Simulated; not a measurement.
# Ca2NiN2 (I4/mmm): one cell under locks on the spin, part 3 of 3

Aim: hold or release the moments of Ca2NiN2 (I4/mmm) in several ways at one fixed cell, and compare the energies. Cell and atoms stay fixed.

DFT PBE+U (U_eff = 7 eV on Ni d), plane waves, PAW.

### Step 6. Ferromagnetic start, free, default search

Contents of input.yaml:

```yaml
crystal:
  lattice:
    - [-1.78603019, 1.78603019, 6.09726063]
    - [1.78603019, -1.78603019, 6.09726063]
    - [1.78603019, 1.78603019, -6.09726063]
  atoms:
    - { symbol: Ca, position: [0.34681, 0.34681, 0.0] }
    - { symbol: Ca, position: [0.65319, 0.65319, 0.0] }
    - { symbol: Ni, position: [0.0, 0.0, 0.0], spin: 2.0 }
    - { symbol: "N", position: [0.14331, 0.14331, 0.0] }
    - { symbol: "N", position: [0.85669, 0.85669, 0.0] }
basis:
  ecutwfc: 420
  ecutrho_ratio: 4
kpoints:
  mp_grid: { grid: [7, 7, 7] }
hamiltonian:
  xc: pbe
  hubbard: { sites: [{ site: 2, l: d, u_eff: 7.0 }] }
scf:
  occupations: { method: gaussian, width: 0.05 }
output:
  forces: true
  stress: true
  eigenvalues: true
  populations: true
  hubbard: { sites: [{ site: 2, l: d }] }
magnetization:
  spin_polarized: true
```

Run with:

```
dft run input.yaml --threads 4 --pin off --max-ram 6144MiB --backend cpu --events-out ev --progress --plain --runs-dir out
```

Log:

```text
Warning: RAYON_NUM_THREADS=4 ignored (pool sized by the plan → 4); use --threads N
basis.fft_grid_basis auto: the FFT boxes are laid along the combinations [[1, 0, 1], [0, 1, 1], [0, 0, 1]] of the cell's own vectors, 3.572, 3.572 and 6.600 Å long. The dense box has 24×24×45 points. Along the cell's own vectors, as sized, it would have 45×45×45, 3.52 times as many. Of the 16 symmetry operations that the crystal satisfies within crystal.symmetry.tolerance (time reversal apart; of a slab, those that keep its plane) the dense box along the cell's own vectors carries 16, and the one as laid loses 12 of those. basis.fft_grid_basis: typed keeps the cell's own vectors: state it where this run's energies or levels are differenced outside the engine with another run's, or held beside a run that keeps those vectors.
Ca: projections on atomic orbitals take those of the free atom [Ne] 3s2 3p6 4s2, of charge +0.00 (hamiltonian.pseudopotentials.projection_atoms); the dataset's partial waves leave at most 2.9e-7 of an orbital's norm unspanned inside its sphere
Ni: projections on atomic orbitals take those of the free atom [Ne] 3s2 3p6 3d8 4s2, of charge +0.00 (hamiltonian.pseudopotentials.projection_atoms); the dataset's partial waves leave at most 1.6e-6 of an orbital's norm unspanned inside its sphere
N: projections on atomic orbitals take those of the free atom [He] 2s2 2p3, of charge +0.00 (hamiltonian.pseudopotentials.projection_atoms); the dataset's partial waves leave at most 9.3e-9 of an orbital's norm unspanned inside its sphere
Engine: dft, aarch64-unknown-linux-gnu
Pseudopotentials: kind: paw
Pseudopotential: Ca, paw, valence charge 10, recommended cutoff 420 eV (normal), Ca.paw
Pseudopotential: Ni, paw, valence charge 18, recommended cutoff 420 eV (normal), Ni.paw
Pseudopotential: N, paw, valence charge 5, recommended cutoff 420 eV (normal), N.paw
Functional definition: PBE
  parameter kappa = 0.804
  parameter beta = 0.06672455060314922
  exchange = pbe_x(kappa = kappa, mu = beta*pi^2/3)
  correlation = pbe_c(beta = beta)
Crystal: 5 atoms, lattice volume = 77.799 Å³
Basis set: ecut = 420 eV, 1501 PW (Γ), FFT grids on a1+a3, a2+a3, a3, exchange–correlation on 48×48×90 points (8 copies of the dense FFT grid, shifted against one another)
Bands: 30, of which v1, the nominal top of the filled ones, is band 24 counted from 1 (23 counted from 0)
Symmetry: 16 space group operations
Space group: I4/mmm (ITA 139), of the structure as read, at distance tolerance 4.3e-5 Å
Magnetic group: BNS 139.531 (UNI 1191), of the structure as read, at distance tolerance 4.3e-5 Å
k-points: 40 of 343
Non-local potential: Ca, projectors of the file, l = 0: 3, l = 1: 2, l = 2: 2
Non-local potential: Ni, projectors of the file, l = 0: 3, l = 1: 2, l = 2: 3, l = 3: 1
Non-local potential: N, projectors of the file, l = 0: 2, l = 1: 2, l = 2: 1
PAW form: soft (Blöchl's): semilocal exchange-correlation on the pseudo side does not see the compensation charge
PAW one-centre angular grid: Ca, 110 points (default); XC on 64 Gauss nodes
PAW one-centre angular grid: Ni, 590 points (default); XC on 64 Gauss nodes
PAW one-centre angular grid: N, 110 points (default); XC on 64 Gauss nodes
Initial density: superposition of atomic densities (chi_scale 0.1, normalization cell, long waves kept (reshape's long-wave potential 0.05 eV rms))
Starting moments: Σ|m| = 2 μB on 1 of 5 sites
Initial wavefunctions: pseudopotential atomic-orbital guess
Functional: x = pbe(κ = 0.804, μ = 0.2195149727645171), c = pbe(β = 0.06672455060314922)
SCF iter   1: F=—  HF=-10241.471721 eV  |F-HF|=—  |Δ(HF+E_count)|=         —  Δρ=6.59e-2 (↑4.49e-2 ↓6.59e-2)  dr2=8.64e0  dr2_m=4.19e-1  M=2.000 μB ∫|m|=2.329 μB  β_m=0.30  ethr=3.10e-3  ⟨swp⟩=8.9  Hψ=12277  notcnv=0
preconditioner: auto → Resta (q_TF=auto, 2.517 Å⁻¹)  ε∞=4.4  [insulator: Δε(μ)=0.055 eV  Ē_g=13.634 eV  σ=0.050 eV  W_gap=0.54  n_scr=24 (ndim 8)  ℏωp=25.3 eV  f_vac=0.000  D(μ)=2.11/eV (n_scr^D=12)  ε∞_Penn≈4.4]
spin=Collinear: Resta preconditioning applied to the charge; magnetization (m = ρ↑ − ρ↓) channel mixes plain (no charge-response kernel on spin).
SCF iter   2: F=—  HF=-10241.309410 eV  |F-HF|=—  |Δ(HF+E_count)|=   1.62e-1  Δρ=7.11e-2 (↑2.04e-2 ↓7.11e-2)  dr2=2.85e0  dr2_m=9.29e-1  M=1.870 μB ∫|m|=2.077 μB  β_m=0.30  ethr=3.10e-3  ⟨swp⟩=3.4  Hψ=5596  notcnv=0  defer=114
preconditioner: auto → Kerker (q_TF=auto, 2.517 Å⁻¹)  [metal: Δε(μ)=0.006 eV  Ē_g=13.851 eV  σ=0.050 eV  W_gap=0.06  n_scr=24 (ndim 8)  ℏωp=25.3 eV  f_vac=0.000  D(μ)=2.16/eV (n_scr^D=12)]
spin=Collinear: Kerker preconditioning applied to the charge; magnetization (m = ρ↑ − ρ↓) channel mixes plain (no charge-response kernel on spin).
SCF iter   3: F=—  HF=-10241.474175 eV  |F-HF|=—  |Δ(HF+E_count)|=   1.65e-1  Δρ=3.13e-2 (↑2.14e-2 ↓3.13e-2)  dr2=1.36e0  dr2_m=1.94e-1  M=2.000 μB ∫|m|=2.241 μB  β_m=0.30  ethr=3.10e-3  ⟨swp⟩=2.2  Hψ=4178  notcnv=0  defer=115
SCF iter   4: F=—  HF=-10241.479468 eV  |F-HF|=—  |Δ(HF+E_count)|=   5.29e-3  Δρ=1.92e-2 (↑1.74e-2 ↓1.92e-2)  dr2=1.31e-1  dr2_m=2.08e-1  M=2.000 μB ∫|m|=2.225 μB  β_m=0.30  ethr=2.83e-3  ⟨swp⟩=3.3  Hψ=4819  notcnv=0  defer=119
SCF iter   5: F=—  HF=-10241.608961 eV  |F-HF|=—  |Δ(HF+E_count)|=   1.29e-1  Δρ=1.45e-2 (↑1.22e-2 ↓1.45e-2)  dr2=7.80e-2  dr2_m=1.11e-1  M=2.000 μB ∫|m|=2.221 μB  β_m=0.30  ethr=2.73e-4  ⟨swp⟩=2.4  Hψ=3266  notcnv=0  defer=124
SCF iter   6: F=—  HF=-10241.687301 eV  |F-HF|=—  |Δ(HF+E_count)|=   7.83e-2  Δρ=1.01e-2 (↑1.01e-2 ↓5.57e-3)  dr2=3.37e-2  dr2_m=3.96e-2  M=2.000 μB ∫|m|=2.224 μB  β_m=1.00  ethr=1.62e-4  ⟨swp⟩=2.2  Hψ=3389  notcnv=0  defer=122
SCF iter   7: F=—  HF=-10241.735068 eV  |F-HF|=—  |Δ(HF+E_count)|=   4.78e-2  Δρ=2.60e-3 (↑2.60e-3 ↓2.19e-3)  dr2=1.64e-2  dr2_m=4.96e-4  M=2.000 μB ∫|m|=2.247 μB  β_m=0.30  ethr=7.03e-5  ⟨swp⟩=2.1  Hψ=5180  notcnv=0  defer=125
SCF iter   8: F=—  HF=-10241.762903 eV  |F-HF|=—  |Δ(HF+E_count)|=   2.78e-2  Δρ=1.35e-3 (↑1.20e-3 ↓1.35e-3)  dr2=1.36e-3  dr2_m=8.02e-4  M=2.000 μB ∫|m|=2.240 μB  β_m=0.30  ethr=3.41e-5  ⟨swp⟩=2.1  Hψ=3285  notcnv=0  defer=125
Mixer restart at iter 8: flushing history
spin-set hold released at iteration 8 (site moments contracting): the magnetisation degrees of freedom join the quasi-Newton model from the next iteration; the mixer history was flushed
SCF iter   9: F=—  HF=-10241.779170 eV  |F-HF|=—  |Δ(HF+E_count)|=   1.63e-2  Δρ=1.18e-3 (↑9.74e-4 ↓1.18e-3)  dr2=2.48e-3  dr2_m=3.39e-4  M=2.000 μB ∫|m|=2.235 μB  β_m=0.65  ethr=2.83e-6  ⟨swp⟩=2.1  Hψ=3341  notcnv=0  defer=125
[... 15 lines left out ...]
SCF 1 converged in 21 iterations: F = -10241.804432 eV  dr2 = 6.48e-9
Symmetry: 8 space group operations
k-points: 64 of 343
Initial density: read from a saved state, or passed on in memory by an earlier SCF of this step, an earlier step, the calling program or the single point that the run made first
Starting moments: Σ|m| = 2 μB on 1 of 5 sites; this step starts from the density that it was given
[... 1 line left out ...]
preconditioner: auto → Kerker (q_TF=auto, 2.517 Å⁻¹)  [metal: Δε(μ)=0.014 eV  Ē_g=14.015 eV  σ=0.050 eV  W_gap=0.16  n_scr=24 (ndim 8)  ℏωp=25.3 eV  f_vac=0.002  D(μ)=1.55/eV (n_scr^D=10)]
spin=Collinear: Kerker preconditioning applied to the charge; magnetization (m = ρ↑ − ρ↓) channel mixes plain (no charge-response kernel on spin).
[... 7 lines left out ...]
SCF 2 converged in 8 iterations: F = -10241.804432 eV  dr2 = 4.31e-9
[... 1 line left out ...]
preconditioner: auto → Kerker (q_TF=auto, 2.517 Å⁻¹)  [metal: Δε(μ)=0.015 eV  Ē_g=14.014 eV  σ=0.050 eV  W_gap=0.17  n_scr=24 (ndim 8)  ℏωp=25.3 eV  f_vac=0.002  D(μ)=2.78/eV (n_scr^D=24)]
spin=Collinear: Kerker preconditioning applied to the charge; magnetization (m = ρ↑ − ρ↓) channel mixes plain (no charge-response kernel on spin).
[... 2 lines left out ...]
SCF iter   4: F=—  HF=-10241.804429 eV  |F-HF|=—  |Δ(HF+E_count)|=   7.54e-3  Δρ=1.14e-3 (↑4.70e-4 ↓1.14e-3)  dr2=1.38e-3  dr2_m=1.09e-4  M=2.000 μB ∫|m|=2.206 μB  ethr=2.08e-6  ⟨swp⟩=1.0  Hψ=11032  notcnv=0
SCF iter   5: F=—  HF=-10241.804412 eV  |F-HF|=—  |Δ(HF+E_count)|=   1.66e-5  Δρ=1.35e-4 (↑1.35e-4 ↓1.27e-4)  dr2=4.85e-5  dr2_m=1.52e-6  M=2.000 μB ∫|m|=2.204 μB  ethr=2.08e-6  ⟨swp⟩=1.0  Hψ=8253  notcnv=0
SCF iter   6: F=—  HF=-10241.804432 eV  |F-HF|=—  |Δ(HF+E_count)|=   1.92e-5  Δρ=2.25e-5 (↑2.25e-5 ↓8.52e-6)  dr2=4.61e-7  dr2_m=8.58e-8  M=2.000 μB ∫|m|=2.204 μB  ethr=1.01e-7  ⟨swp⟩=1.0  Hψ=9041  notcnv=0
SCF iter   7: F=-10241.804432 eV  HF=-10241.804432 eV  |F-HF|=1.37e-8  |Δ(HF+E_count)|=   1.59e-7  Δρ=2.89e-6 (↑2.89e-6 ↓2.42e-6)  dr2=1.86e-8  dr2_m=1.50e-9  M=2.000 μB ∫|m|=2.204 μB  ethr=2.08e-10  ⟨swp⟩=1.6  Hψ=9846  notcnv=0
SCF iter   8: F=-10241.804432 eV  HF=-10241.804432 eV  |F-HF|=1.35e-8  |Δ(HF+E_count)|=  1.11e-10  Δρ=2.88e-6 (↑2.88e-6 ↓2.41e-6)  dr2=1.83e-8  dr2_m=1.51e-9  M=2.000 μB ∫|m|=2.204 μB  ethr=3.87e-11  ⟨swp⟩=1.1  Hψ=11727  notcnv=0
SCF 3 converged in 8 iterations: F = -10241.804432 eV  dr2 = 1.83e-8
an SCF from another whole filling of 1 corrected shell (1 electron), with 8 of the crystal's symmetry operations given up (64 k-points in place of 40), reached no lower state that the run goes on to. This is no proof of a minimum. Whole fillings of corrected shells: 2 of 2 tried, 0 with no close
Symmetry: 4 space group operations
k-points: 100 of 343
iter 1 solved again at ethr=1.38e-11 eV; its pass at ethr=2.08e-6 eV (dr2=6.62e-9 eV) is discarded
SCF iter   1: F=—  HF=-10241.804432 eV  |F-HF|=—  |Δ(HF+E_count)|=         —  Δρ=2.28e-6 (↑9.50e-7 ↓2.28e-6)  dr2=6.50e-9  dr2_m=4.75e-10  M=2.000 μB ∫|m|=2.204 μB  ethr=1.38e-11  ⟨swp⟩=1.6  Hψ=68084  notcnv=0
preconditioner: auto → Resta (q_TF=auto, 2.517 Å⁻¹)  ε∞=4.3  [insulator: Δε(μ)=0.763 eV  Ē_g=13.912 eV  σ=0.050 eV  W_gap=1.00  n_scr=24 (ndim 8)  ℏωp=25.3 eV  f_vac=0.002  D(μ)=0.00/eV (n_scr^D=0)  ε∞_Penn≈4.3]
spin=Collinear: Resta preconditioning applied to the charge; magnetization (m = ρ↑ − ρ↓) channel mixes plain (no charge-response kernel on spin).
SCF iter   2: F=—  HF=-10241.803745 eV  |F-HF|=—  |Δ(HF+E_count)|=   6.86e-4  Δρ=3.66e-3 (↑1.16e-3 ↓3.66e-3)  dr2=1.81e-2  dr2_m=1.17e-3  M=2.000 μB ∫|m|=2.203 μB  ethr=2.08e-6  ⟨swp⟩=1.0  Hψ=30286  notcnv=0
SCF iter   3: F=—  HF=-10241.804409 eV  |F-HF|=—  |Δ(HF+E_count)|=   6.64e-4  Δρ=1.83e-4 (↑1.83e-4 ↓1.47e-4)  dr2=3.38e-5  dr2_m=1.35e-5  M=2.000 μB ∫|m|=2.204 μB  ethr=2.08e-6  ⟨swp⟩=1.0  Hψ=15575  notcnv=0
SCF iter   4: F=—  HF=-10241.804431 eV  |F-HF|=—  |Δ(HF+E_count)|=   2.26e-5  Δρ=1.44e-5 (↑5.78e-6 ↓1.44e-5)  dr2=4.45e-7  dr2_m=1.71e-8  M=2.000 μB ∫|m|=2.204 μB  ethr=1.47e-7  ⟨swp⟩=1.0  Hψ=12800  notcnv=0
an SCF along what the orbitals of the run's state read of its open shells (or to have them read: on a GPU, or by another smearing), with 12 of the crystal's symmetry operations given up (100 k-points in place of 40), reached no lower state that the run goes on to. This is no proof of a minimum
SCF converged after 21 iterations
an eigenvalue changed by more than its tolerance at an iteration that met the thresholds in force, so the SCF went on 2 times, its first undamped step at iteration 19: the last check found none over its tolerance
Magnetization: 2.0000 μB (25.0000 up, 23.0000 down)
Absolute magnetization: 2.2037 μB (∫|ρ↑−ρ↓|, with the PAW one-centre terms)
Spin contamination: 0.0110 ħ² per cell (⟨S²⟩ above its minimum at these occupations)
Per-site moments (μB) at R_I (Å): [(0.02360881437145357, 1.0236538440191254), (0.023608814371453325, 1.0236538440191243), (1.2230891176517407, 0.7208836972303726), (0.19966826665666382, 0.7208836972303726), (0.19966826665666404, 0.7208836972303732)]
Free energy (F): -10241.804432 eV
Harris-Foulkes:  -10241.804432 eV  (|F-HF|=5.79e-9)
Internal energy: -10241.804432 eV  (E = F + TS)
E sigma→0 (E₀):  -10241.804432 eV
Fermi energy:    9.352547 eV
--- Per-component energies (eV) ---
  E_band       = -685.572455
  E_kinetic    = 1095.463918
  E_local      = -6695.080785  (includes V_loc(G=0)·N_el)
  E_nonlocal   = 850.550821
  E_hartree    = 2687.747792
  E_xc         = -480.553225
  E_vxc        = -605.798579  (∫ρ·V_xc dr)
  E_hubbard    = 2.537754  (on-site DFT+U / exact-exchange correction)
  E_vhub       = -24.593276  (the Hubbard potential's part of the band-sum identity)
  E_paw        = -3595.219290  (= ΣΔE_a)
  E_vpaw       = -681.617953  (= ΣTr[D̂ρ^β])
  E_aug_tail   = 0.000699  (compensation charges beyond the density's cutoff)
  E_ewald      = -4107.252116
  E_smearing   = -0.000000  (= −TS)
  E_closure    = -0.000000  (closes the sum)
  Σ components = -10241.804432   (vs F -10241.804432, Δ=0.00e0)
--- Forces (eV/Å), atoms counted from 1 ---
  atom   1  Ca     0.00000000     0.00000000    -0.25317470
  atom   2  Ca    -0.00000000     0.00000000     0.25317470
  atom   3  Ni    -0.00000000     0.00000000     0.00000000
  atom   4  N      0.00000000    -0.00000000     0.96811227
  atom   5  N     -0.00000000    -0.00000000    -0.96811227
  max |Σ_I F_I| component: 3.33e-16 eV/Å
--- Stress (GPa, compression-positive) ---
        0.087063      -0.000000       0.000000
       -0.000000       0.087063      -0.000000
        0.000000       0.000000       7.011713
  P = ⅓ Tr σ = 2.3953 GPa (23.953 kbar)
--- Band table (eV; the first three rows and the last of 80) ---
  k-point 0 ↑: bands = ["-95.4508", "-56.7871", "-55.3202", "-55.3202", "-30.5477", "-30.4924", "-11.8508", "-11.5649", "-11.5077", "-11.5077", "-11.4087", "-11.4087", "-4.8696", "-3.7681", "1.9546", "1.9546", "2.6690", "3.2942", "3.7056", "5.4386", "7.4269", "8.0007", "8.0007", "8.7325", "8.7325", "10.9646", "11.3950", "12.6615", "13.9136", "14.1478"]
  k-point 1 ↑: bands = ["-95.4508", "-56.7871", "-55.3204", "-55.3204", "-30.5362", "-30.4909", "-11.8365", "-11.6434", "-11.5500", "-11.4848", "-11.4725", "-11.4396", "-4.6874", "-3.6165", "1.8891", "1.9179", "2.7694", "3.3751", "3.6489", "5.6573", "7.0997", "7.3441", "7.6772", "8.1081", "8.3057", "11.0839", "12.4115", "13.3496", "13.7877", "14.2216"]
  k-point 2 ↑: bands = ["-95.4508", "-56.7870", "-55.3208", "-55.3208", "-30.5110", "-30.4869", "-11.8117", "-11.6934", "-11.6443", "-11.5952", "-11.5086", "-11.4848", "-4.4824", "-3.4807", "1.7872", "1.8439", "3.0072", "3.5076", "3.5958", "6.0992", "6.5582", "7.1563", "7.2284", "7.8088", "7.8462", "11.1572", "12.9163", "13.1064", "13.4928", "14.5320"]
  k-point 39 ↓: bands = ["-93.7963", "-54.6694", "-53.9749", "-53.9747", "-30.5119", "-30.4725", "-11.7560", "-11.6676", "-11.4966", "-11.4681", "-11.4216", "-11.3704", "-4.2199", "-3.4875", "3.7581", "4.1593", "4.5959", "5.3979", "6.5901", "6.9510", "7.0090", "7.9004", "8.1915", "10.5922", "10.7690", "12.0289", "12.4196", "13.2928", "13.3264", "13.7857"]
Occupation matrices written to <dir>
--- Löwdin populations: 5 sites ---
  site symbol       q [e]    m [muB]
     0     Ca      8.4401     0.0029
     1     Ca      8.4401     0.0029
     2     Ni     17.4286     1.2216
     3      N      6.4518     0.3691
     4      N      6.4518     0.3691
  spilling = 0.016408 (of n_electrons = 48.000000)
--- Occupation matrices: 1 shell (run DFT+U table (all-electron-ortho-atomic); ε = 1.37e-3) ---
  Ni2 d_3D: site group D4h (4/mmm)
  Ni2 d_3D up     Tr n = 4.8701  λ = 0.894 0.992 0.995 0.995 0.995  [z2 1.00 A1g(1.00) | xy 1.00 B2g(1.00) | 3× xz 0.33 Eg(0.67)]
  Ni2 d_3D dn     Tr n = 3.6067  λ = 0.380 0.380 0.870 0.986 0.991  [2× xz 0.50 Eg(1.00) | z2 1.00 A1g(1.00) | xy 1.00 B2g(1.00) | x2-y2 1.00 B1g(1.00)]
  Tr n, λ and their labels are of the run-group-symmetrised matrices; stabiliser: 16 of 32 elements of G0×{1,Θ} (closed), max defect 3.1e-15 at τ = 2.9e-4
```

It took 1.9 min on 4 threads of Arm Neoverse V1, shared host; peak memory 1.4 GiB.

It ends with a gap on the mesh of 0.76 eV, pressure 2.4 GPa, moments in spheres Ni 1.22; N 0.20 μB, largest force component 0.97 eV/Å, 16 symmetry operations imposed.

The shells' filling, with natural orbitals sorted by occupation:

| shell | channel | electrons | over 0.8 | 0.2 to 0.8 | under 0.2 |
| --- | --- | --- | --- | --- | --- |
| Ni 3d (atom 3) | up | 4.87 | 5 | 0 | 0 |
| Ni 3d (atom 3) | down | 3.61 | 3 | 2 | 0 |

### Step 7. The states in order of energy

The summary covers parts 1 to 3.

Energies count from the lowest free state and have the smearing extrapolated to zero.

| start | energy (meV/atom) | gap (eV) | pressure (GPa) | largest moment (μB) | SCF cycles | time |
| --- | --- | --- | --- | --- | --- | --- |
| ferromagnetic start, free, natural orbitals of the symmetric run filled by rank | 0.0 | 0.76 | 2.4 | 1.22 | 22 | 10 s |
| ferromagnetic start, free, default search | 0.0 | 0.76 | 2.4 | 1.22 | 41 | 1.9 min |
| ferromagnetic start, free, symmetry kept, no search | 0.0 | 0.76 | 2.4 | 1.22 | 12 | 4.9 s |
| total moment locked, 2.00 μB per cell [held] | 0.0 | 0.76 | 2.4 | 1.22 | 21 | 7.6 s |
| total moment locked at zero, no site moments, 0.00 μB per cell [held] | 178.3 | metal | -0.1 | 0.00 | 12 | 2.7 s |

The 3 free runs end within about 1 meV/atom of each other. The run with the program's default settings reaches the lowest one found. The lock of «total moment locked, 2.00 μB per cell» costs nothing: that run ends at the energy of the lowest free state. The lowest state found need not be the ground state, and the geometry wasn't relaxed for any of them.
